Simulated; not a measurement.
# Point defect: Se on a Si site in Si

Level of theory: DFT PBEsol, scalar-relativistic, plane waves, PAW. (420 eV cutoff, 3×3×3 k-mesh, Gaussian smearing of 0.02 eV, collinear spin in charge +1 alone)

Host crystal, relaxed:

```
Si
1.0
     0.00000    2.71692    2.71692
     2.71692    0.00000    2.71692
     2.71692    2.71692    0.00000
Si
2
Direct
  0.75000 0.75000 0.75000
  0.50000 0.50000 0.50000
```

Supercell of 32 atoms, rows in host cell vectors: 1 -3 1; 1 1 -3; 1 1 1. Atoms relax at the host's cell from a start displaced at random by 0.06 Å near the defect, so other minima may exist. The cell is small, so energies carry finite-size errors of tenths of an eV. The host's Kohn–Sham gap is 0.46 eV. Atoms are taken from and returned to the elements' standard states. Charged cells are corrected for image charges with the computed static dielectric tensor (mean 13.3) and aligned with the host's potential at far atoms (alignment terms reach 0.27 eV; the program doubts the alignment in some charges, where it is up to 0.27 eV). No band-filling term is added, and the Fermi level counts from the host's valence band top.

Defect: Se on a Si site set at (0.750, 0.750, 0.750) of the host cell. Before relaxation its nearest neighbours are 4 Si at 2.35 Å.

```json
{"charge": "+2", "E_f at the valence band top (eV)": "0.82", "over the neutral state (eV)": "-0.28", "moment (μB)": "0.00", "largest move (Å)": "0.14", "atoms near the site": "4 Si at 2.49 Å"}
{"charge": "+1", "E_f at the valence band top (eV)": "0.80", "over the neutral state (eV)": "-0.31", "moment (μB)": "0.40", "largest move (Å)": "0.16", "atoms near the site": "4 Si at 2.51 Å"}
{"charge": "0", "E_f at the valence band top (eV)": "1.11", "over the neutral state (eV)": "0.00", "moment (μB)": "0.00", "largest move (Å)": "0.18", "atoms near the site": "4 Si at 2.53 Å"}
```

Among the charges computed the stable one is +1 at the valence band top, changing to 0 at 0.31 eV. In charge +1, 0 the cell has partly filled bands: a level of the defect may be part filled, the carrier may sit in the host's bands, or levels may cross between the k points, so transitions that involve it are doubtful. Without the alignment that the program doubts, the level (+2/+1) would lie at 0.04 eV, inside the gap, so these runs don't decide whether the defect changes charge there. Without the alignment that the program doubts, the level (+1/0) would lie at 0.51 eV, outside the gap, so these runs don't decide whether the defect changes charge there. Fractional moments come from partly filled bands of the small cell.

Cost: 4 runs of about 47 core-minutes in all, on Arm Neoverse V1 (shared hosts).